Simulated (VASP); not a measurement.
# SiO2 (Quartz) (P3_121) in VASP: further runs

One crystal, SiO2 (Quartz), is run at these levels: PBEsol, PBE+D3(BJ); tasks: relaxation of cell and atoms.

All numbers are computed with VASP 6.6.1; they aren't measurements. Logs are shortened: lines on timing, memory, paths and dates and some standing lists are left out, and cuts for length are marked.

### Step 1. Starting point

Symmetry: P3_121, No. 152, trigonal system. Conventional cell: a = 4.916 Å, b = 4.916 Å, c = 5.409 Å, α = 90.00°, β = 90.00°, γ = 120.00°. Around Si (site symmetry 2) lie 4 O at 1.61 Å. O (site symmetry 1) has 2 Si at 1.61 Å as nearest neighbours.

### Step 2. Relaxation of cell and atoms, PBEsol

INCAR

```
PREC = Accurate
ENCUT = 600
EDIFF = 1E-6
ISMEAR = 0
SIGMA = 0.03
LREAL = F
LASPH = T
NELM = 80
ALGO = Normal
ISIF = 3
LWAVE = F
LCHARG = F
GGA = PS
IBRION = 2
NSW = 90
EDIFFG = -0.01
KPAR = 8
```

KPOINTS

```
regular mesh
0
Gamma
  6 6 5
```

POSCAR

```
SiO2
1.0
    4.9158000000      0.0000000000      0.0000000000
   -2.4579000000      4.2572076799      0.0000000000
    0.0000000000      0.0000000000      5.4091000000
Si O
3 6
Direct
    0.5303000000      0.0000000000      0.3333333333
    0.0000000000      0.5303000000      0.6666666667
    0.4697000000      0.4697000000      0.0000000000
    0.1462000000      0.4142000000      0.8810000000
    0.5858000000      0.7320000000      0.2143333333
    0.2680000000      0.8538000000      0.5476666667
    0.4142000000      0.1462000000      0.1190000000
    0.7320000000      0.5858000000      0.7856666667
    0.8538000000      0.2680000000      0.4523333333
```

Potentials or basis: VASP PAW PBE potentials, release 64 (Si, O).

Started as:

```console
> cat potpaw_PBE.64/Si/POTCAR potpaw_PBE.64/O/POTCAR > POTCAR
> mpirun -np 8 vasp_std > vasp.out
```

OUTCAR:

```text
PREC = Accurate
   ENCUT = 600
   EDIFF = 1E-6
   ISMEAR = 0
   LREAL = F
   LASPH = T
   NELM = 80
   ISIF = 3
   GGA = PS
   IBRION = 2
   NSW = 90
   EDIFFG = -0.01

 ion  position               nearest neighbor table
   1  0.530  0.000  0.333-   5 1.61   9 1.61   7 1.61   6 1.61   3 3.06   3 3.06   2 3.06   2 3.06

   2  0.000  0.530  0.667-   6 1.61   8 1.61   4 1.61   9 1.61   3 3.06   3 3.06   1 3.06   1 3.06

   3  0.470  0.470  0.000-   7 1.61   4 1.61   5 1.61   8 1.61   1 3.06   1 3.06   2 3.06   2 3.06

   4  0.146  0.414  0.881-   3 1.61   2 1.61
   5  0.586  0.732  0.214-   1 1.61   3 1.61
   6  0.268  0.854  0.548-   2 1.61   1 1.61
   7  0.414  0.146  0.119-   3 1.61   1 1.61
   8  0.732  0.586  0.786-   2 1.61   3 1.61
   9  0.854  0.268  0.452-   1 1.61   2 1.61

  LATTYP: Found a hexagonal cell.
 ALAT       =     4.9158000000
 C/A-ratio  =     1.1003498922

  Lattice vectors:

 A1 = (   4.9158000000,   0.0000000000,   0.0000000000)
 A2 = (  -2.4579000000,   4.2572076799,   0.0000000000)
 A3 = (   0.0000000000,   0.0000000000,   5.4091000000)

Analysis of symmetry for initial positions (statically):
=====================================================================
 Subroutine PRICEL returns:
 Original cell was already a primitive cell.

 Routine SETGRP: Setting up the symmetry group for a
 hexagonal supercell.

 Subroutine GETGRP returns: Found  6 space group operations
 (whereof  2 operations were pure point group operations)
 out of a pool of 24 trial point group operations.

The static configuration has the point symmetry C_2 .
 The point group associated with its full space group is D_3 .

Analysis of symmetry for dynamics (positions and initial velocities):
=====================================================================
 Subroutine PRICEL returns:
 Original cell was already a primitive cell.

 Routine SETGRP: Setting up the symmetry group for a
 hexagonal supercell.

 Subroutine GETGRP returns: Found  6 space group operations
 (whereof  2 operations were pure point group operations)
 out of a pool of 24 trial point group operations.

The dynamic configuration has the point symmetry C_2 .
 The point group associated with its full space group is D_3 .

 Subroutine INISYM returns: Found  6 space group operations
 (whereof  2 operations are pure point group operations),
 and found     1 'primitive' translations

----------------------------------------------------------------------------------------

                                     Primitive cell

  volume of cell :     113.1994

  direct lattice vectors                    reciprocal lattice vectors
     4.915800000  0.000000000  0.000000000     0.203425689  0.117447876  0.000000000
    -2.457900000  4.257207680  0.000000000     0.000000000  0.234895752  0.000000000
     0.000000000  0.000000000  5.409100000     0.000000000  0.000000000  0.184873639

  length of vectors
     4.915800000  4.915800000  5.409100000     0.234895752  0.234895752  0.184873639

  position of ions in fractional coordinates (direct lattice)
     0.530300000  0.000000000  0.333333333
     1.000000000  0.530300000  0.666666667
     0.469700000  0.469700000  0.000000000
     0.146200000  0.414200000  0.881000000
     0.585800000  0.732000000  0.214333333
     0.268000000  0.853800000  0.547666667
     0.414200000  0.146200000  0.119000000
     0.732000000  0.585800000  0.785666667
     0.853800000  0.268000000  0.452333333

  ion indices of the primitive-cell ions
   primitive index   ion index
                 1           1
                 2           2
                 3           3
                 4           4
                 5           5
                 6           6
                 7           7
                 8           8
                 9           9

----------------------------------------------------------------------------------------

 KPOINTS: regular mesh

Automatic generation of k-mesh.
 Grid dimensions read from file:
 generate k-points for:    6    6    5

 Generating k-lattice:

  Cartesian coordinates                     Fractional coordinates (reciprocal lattice)
     0.033904281  0.019574646  0.000000000     0.166666667  0.000000000  0.000000000
     0.000000000  0.039149292  0.000000000     0.000000000  0.166666667  0.000000000
     0.000000000  0.000000000  0.036974728     0.000000000  0.000000000  0.200000000

  Length of vectors
     0.039149292  0.039149292  0.036974728

  Shift w.r.t. Gamma in fractional coordinates (k-lattice)
     0.000000000  0.000000000  0.000000000

 Subroutine IBZKPT returns following result:
 ===========================================

 Found     27 irreducible k-points:

 Following reciprocal coordinates:
            Coordinates               Weight
  0.000000  0.000000  0.000000      1.000000
  0.166667  0.000000  0.000000      6.000000
  0.333333  0.000000  0.000000      6.000000
  0.500000  0.000000  0.000000      3.000000
  0.166667  0.166667  0.000000      6.000000
  0.333333  0.166667  0.000000     12.000000
[... 16 lines left out ...]
  0.500000  0.000000  0.400000      6.000000
  0.166667  0.166667  0.400000     12.000000
 [... further k-points ...]
   k-points           NKPTS =     27   k-points in BZ     NKDIM =     27   number of bands    NBANDS=     29
   number of dos      NEDOS =    301   number of ions     NIONS =      9
   total plane-waves  NPLWV =  76800
   dimension x,y,z NGX =    40 NGY =   40 NGZ =   48
   dimension x,y,z NGXF=    80 NGYF=   80 NGZF=   96
   ions per type =               3   6
   NGX,Y,Z   is equivalent  to a cutoff of  13.53, 13.53, 14.75 a.u.
   NGXF,Y,Z  is equivalent  to a cutoff of  27.05, 27.05, 29.51 a.u.
 SYSTEM =  unknown system
   PREC   = accura    normal or accurate (medium, high low for compatibility)
   ISTART =      0    job   : 0-new  1-cont  2-samecut
   ICHARG =      2    charge: 1-file 2-atom 10-const
   ISPIN  =      1    spin polarized calculation?
   LNONCOLLINEAR =      F non collinear calculations
   LSORBIT =      F    spin-orbit coupling
   LASPH  =      T    aspherical Exc in radial PAW
   ENCUT  =  600.0 eV  44.10 Ry    6.64 a.u.   9.82  9.82 10.80*2*pi/ulx,y,z
   NELM   =     80;   NELMIN=  2; NELMDL= -5     # of ELM steps
   EDIFF  = 0.1E-05   stopping-criterion for ELM
   LREAL  =      F    real-space projection
   EDIFFG = -.1E-01   stopping-criterion for IOM
   NSW    =     90    number of steps for IOM
   IBRION =      2    ionic relax: 0-MD 1-quasi-New 2-CG
   NFREE  =      1    steps in history (QN), initial steepest desc. (CG)
   ISIF   =      3    stress and relaxation
   ISYM   =      2    0-nonsym 1-usesym 2-fastsym
   POTIM  = 0.5000    time-step for ionic-motion
   TEBEG  =    0.0;   TEEND  =   0.0 temperature during run
   PSTRESS=    0.0 pullay stress
   NELECT =      48.0000    total number of electrons
   NUPDOWN=      -1.0000    fix difference up-down
   EMIN   =  10.00;   EMAX   =-10.00  energy-range for DOS
   EFERMI =   0.00;   METHOD = LEGACY
   ISMEAR =     0;   SIGMA  =   0.03  broadening in eV -4-tet -1-fermi 0-gaus
   EFERMI_NEDOS =   21; number of points for ismear=-14 and -15
   IALGO  =     38    algorithm
   IMIX   =      4    mixing-type and parameters
     AMIX     =   0.40;   BMIX     =  1.00
     AMIX_MAG =   1.60;   BMIX_MAG =  1.00
  volume/ion in A,a.u.               =      12.58        84.88
  Fermi-wavevector in a.u.,A,eV,Ry     =   1.229912  2.324196 20.581295  1.512683
  Thomas-Fermi vector in A             =   2.364781
   LORBIT       =      0    0 simple, 1 ext, 2 COOP (PROOUT), +10 PAW based schemes
   GGA     = PS    functional components
   LHFCALC =     F    Hartree Fock is set to
   AEXX    =    0.0000 exact exchange contribution
   IVDW    =     0    specifies the selected vdW correction
   LEPSILON=     F    determine dielectric tensor
   LRPA    =     F    only Hartree local field effects (RPA)
 conjugate gradient relaxation of ions
 non-spin polarized calculation
 Gauss-broadening in eV      SIGMA  =   0.03
  energy-cutoff  :      600.00
  volume of cell :      113.20
 maximum number of plane-waves:      3799
 NGX is ok and might be reduce to    40
   NGX = 19   NGY = 19   NGZ = 21

--------------------------------------- Ionic step        1  -------------------------------------------

 number of electron      48.0000008 magnetization

 Free energy of the ion-electron system (eV)
  ---------------------------------------------------
  ext. energy  EPLUGINS =         0.00000000
  ---------------------------------------------------
  free energy    TOTEN  =       -73.98559099 eV

  energy without entropy =      -73.98559099  energy(sigma->0) =      -73.98559099

------------------------ aborting loop because EDIFF is reached ----------------------------------------

  FORCE on cell =-STRESS in cart. coord.  units (eV):
  Direction    XX          YY          ZZ          XY          YZ          ZX
  --------------------------------------------------------------------------------------
  -------------------------------------------------------------------------------------
  Total        3.2447515      3.2447515      3.2575976     -0.0000000     -0.0000000      0.0000000
  in kB       45.9248745     45.9248745     46.1066920     -0.0000000     -0.0000000      0.0000000
  external PRESSURE =      45.9854803 kB  Pullay stress =       0.0000000 kB
[... 28 lines left out ...]
  energy  without entropy=      -73.9855909939  energy(sigma->0) =      -73.98559099

--------------------------------------- Ionic step        2  -------------------------------------------

 number of electron      47.9999996 magnetization

 E-fermi :   0.7490     XC(G=0):  -9.2053

 val. band max:        0.6262434197   @ k =   0.3333   0.3333   0.0000
 cond. band min:       6.0689385117   @ k =   0.0000   0.0000   0.0000
 fundamental gap:      5.4426950921
 Fermi energy:         0.7490360992

 k-point     1 :       0.0000    0.0000    0.0000
  band No.  band energies     occupation
      1     -18.4477      2.00000
      2     -17.0071      2.00000
      3     -17.0071      2.00000
      4     -16.3896      2.00000
      5     -16.3810      2.00000
      6     -16.3810      2.00000
[... 971 lines left out ...]
  energy  without entropy=      -74.0242554085  energy(sigma->0) =      -74.02425541

--------------------------------------- Ionic step        7  -------------------------------------------

 number of electron      48.0000005 magnetization

 Free energy of the ion-electron system (eV)
  ---------------------------------------------------
  ext. energy  EPLUGINS =         0.00000000
  ---------------------------------------------------
  free energy    TOTEN  =       -74.02428255 eV

  energy without entropy =      -74.02428255  energy(sigma->0) =      -74.02428255

 E-fermi :   1.0180     XC(G=0):  -9.3369

 val. band max:        0.8551115994   @ k =   0.3333   0.3333   0.0000
 cond. band min:       6.5668835559   @ k =   0.0000   0.0000   0.0000
 fundamental gap:      5.7117719565
 Fermi energy:         1.0180368836

 k-point     1 :       0.0000    0.0000    0.0000
  band No.  band energies     occupation
      1     -18.4083      2.00000
      2     -16.9005      2.00000
      3     -16.9005      2.00000
      4     -16.2608      2.00000
      5     -16.2362      2.00000
      6     -16.2362      2.00000
[... 795 lines left out ...]
  FREE ENERGIE OF THE ION-ELECTRON SYSTEM (eV)
  ---------------------------------------------------
  free  energy   TOTEN  =       -74.0242825501 eV

  energy  without entropy=      -74.0242825501  energy(sigma->0) =      -74.02428255

 reached required accuracy - stopping structural energy minimisation
```

Run time: 1.8 min. Hardware: 8 MPI ranks of Intel Xeon Platinum 8488C (Sapphire Rapids), shared host; peak memory 0.34 GiB.

Results:

```
Free energy                            : -74.0243 eV
Relaxed volume                         : 12.83 Å³/atom
Relaxed cell                           : a = 4.949 Å, b = 4.949 Å, c = 5.445 Å, α = 90.00°, β = 90.00°, γ = 120.00°
Space group after relaxing (to 0.05 Å) : P3_121 (No. 152)
Energy gained by relaxing              : 4.3 meV/atom
Ionic steps                            : 7
Pressure after relaxing                : 0.0 GPa
Largest force after relaxing           : 0.008 eV/Å
Band gap on the k mesh                 : 5.71 eV, indirect (least direct gap 6.02 eV)
```

Forces in eV/Å, atoms in the order of the input:
```
Si  -0.008  0.000  0.000
Si   0.004 -0.007  0.000
Si   0.004  0.007  0.000
O   -0.006 -0.004 -0.004
O    0.006 -0.003 -0.004
O   -0.001  0.007 -0.004
O   -0.001 -0.007  0.004
O   -0.006  0.004  0.004
O    0.006  0.003  0.004
```

Step by step:
```csv
step,energy change (eV),largest force (eV/Å),pressure (GPa),volume (Å³)
1,0.0000,0.3017,4.60,113.20
2,0.0445,0.3965,-6.18,119.22
3,-0.0386,0.0140,-0.06,115.59
4,-0.0386,0.0173,0.04,115.54
5,-0.0387,0.0130,0.03,115.52
6,-0.0387,0.0195,0.04,115.50
7,-0.0387,0.0082,0.02,115.50
```

Final structure:
```cif
data_structure
_symmetry_space_group_name_H-M 'P 1'
_symmetry_Int_Tables_number 1
_cell_length_a 4.9493
_cell_length_b 4.9493
_cell_length_c 5.4446
_cell_angle_alpha 90.000
_cell_angle_beta 90.000
_cell_angle_gamma 120.000
_cell_volume 115.50
loop_
_atom_site_label
_atom_site_type_symbol
_atom_site_fract_x
_atom_site_fract_y
_atom_site_fract_z
_atom_site_occupancy
Si1 Si 0.53020 0.00000 0.33333 1
Si2 Si 0.00000 0.53020 0.66667 1
Si3 Si 0.46980 0.46980 0.00000 1
O1 O 0.14507 0.41281 0.88151 1
O2 O 0.58719 0.73227 0.21485 1
O3 O 0.26773 0.85493 0.54818 1
O4 O 0.41281 0.14507 0.11849 1
O5 O 0.73227 0.58719 0.78515 1
O6 O 0.85493 0.26773 0.45182 1
```

Levels at points of the mesh, in eV from the valence-band top:
```tsv
k point	band 21	band 22	band 23	band 24	band 25	band 26	band 27	band 28
(0.00, 0.00, 0.00)	-1.00	-0.69	-0.31	-0.31	5.71	9.03	9.03	9.49
(0.50, 0.00, 0.00)	-1.02	-0.76	-0.27	-0.04	7.94	8.71	9.39	9.42
```

Caveat: the PAW data sets were made with another functional, which shifts forces and pressure a little; an odd mesh through Γ misses points on the zone boundary, where band edges often lie.

### Step 3. Relaxation of cell and atoms, PBEsol

This run uses another cell than the first one, of 12.83 Å³/atom, 1.020 times its volume.

Edit INCAR of step 2 so:

```diff
@@ -2,3 +2,3 @@
 ENCUT = 600
-EDIFF = 1E-6
+EDIFF = 1E-7
 ISMEAR = 0
@@ -15,3 +15,3 @@
 NSW = 90
-EDIFFG = -0.01
+EDIFFG = -0.005
 KPAR = 8
```

KPOINTS is that of step 2.

POSCAR

```
SiO2                                    
1.0
    4.9492615052     -0.0000000000      0.0000000000
   -2.4746307526      4.2861861934     -0.0000000000
    0.0000000000     -0.0000000000      5.4445955821
  Si              O             
     3     6
Direct
     0.5302024312017228    1.0000000000000000    0.3333333332999970
     0.0000000000000000    0.5302024312017228    0.6666666667000030
     0.4697975687982771    0.4697975687982771    0.0000000000000000
     0.1450747731754260    0.4128081045071008    0.8815117623193933
     0.5871918954928995    0.7322666686683252    0.2148450956193902
     0.2677333313316746    0.8549252268245739    0.5481784290193963
     0.4128081045071006    0.1450747731754262    0.1184882376806068
     0.7322666686683251    0.5871918954928992    0.7851549043806096
     0.8549252268245742    0.2677333313316748    0.4518215709806038
```

Potentials or basis: VASP PAW PBE potentials, release 64 (Si, O).

Started as:

```console
> cat potpaw_PBE.64/Si/POTCAR potpaw_PBE.64/O/POTCAR > POTCAR
> mpirun -np 8 vasp_std > vasp.out
```

Wall time 52 s (8 MPI ranks of Intel Xeon Platinum 8488C (Sapphire Rapids), shared host); peak memory 0.33 GiB.

The run converged. Its results:

| Property | Result |
| --- | --- |
| Free energy | -74.0301 eV |
| Energy gained by relaxing | 0.0 meV/atom |
| Ionic steps | 3 |
| Pressure after relaxing | 0.0 GPa |
| Largest force after relaxing | 0.005 eV/Å |
| Band gap on the k mesh | 5.71 eV, indirect (least direct gap 6.02 eV) |

Forces on the atoms (eV/Å):
```
Si   0.002  0.000  0.000
Si  -0.001  0.002  0.000
Si  -0.001 -0.002  0.000
O    0.002 -0.004  0.001
O    0.003  0.004  0.001
O   -0.005  0.001  0.001
O   -0.005 -0.001 -0.001
O    0.002  0.004 -0.001
O    0.003 -0.004 -0.001
```

Final structure:
```cif
data_structure
_symmetry_space_group_name_H-M 'P 1'
_symmetry_Int_Tables_number 1
_cell_length_a 4.9493
_cell_length_b 4.9493
_cell_length_c 5.4444
_cell_angle_alpha 90.000
_cell_angle_beta 90.000
_cell_angle_gamma 120.000
_cell_volume 115.50
loop_
_atom_site_label
_atom_site_type_symbol
_atom_site_fract_x
_atom_site_fract_y
_atom_site_fract_z
_atom_site_occupancy
Si1 Si 0.53018 0.00000 0.33333 1
Si2 Si 0.00000 0.53018 0.66667 1
Si3 Si 0.46982 0.46982 0.00000 1
O1 O 0.14505 0.41279 0.88150 1
O2 O 0.58721 0.73226 0.21483 1
O3 O 0.26774 0.85495 0.54817 1
O4 O 0.41279 0.14505 0.11850 1
O5 O 0.73226 0.58721 0.78517 1
O6 O 0.85495 0.26774 0.45183 1
```

Levels at points of the mesh, in eV from the valence-band top:
```csv
k point,band 21,band 22,band 23,band 24,band 25,band 26,band 27,band 28
"(0.00, 0.00, 0.00)",-1.00,-0.69,-0.31,-0.31,5.71,9.03,9.03,9.49
"(0.50, 0.00, 0.00)",-1.02,-0.76,-0.27,-0.04,7.94,8.71,9.39,9.42
```

Caveat: the PAW data sets were made with another functional, which shifts forces and pressure a little; an odd mesh through Γ misses points on the zone boundary, where band edges often lie.

(Part 1 of 2 ends here.)
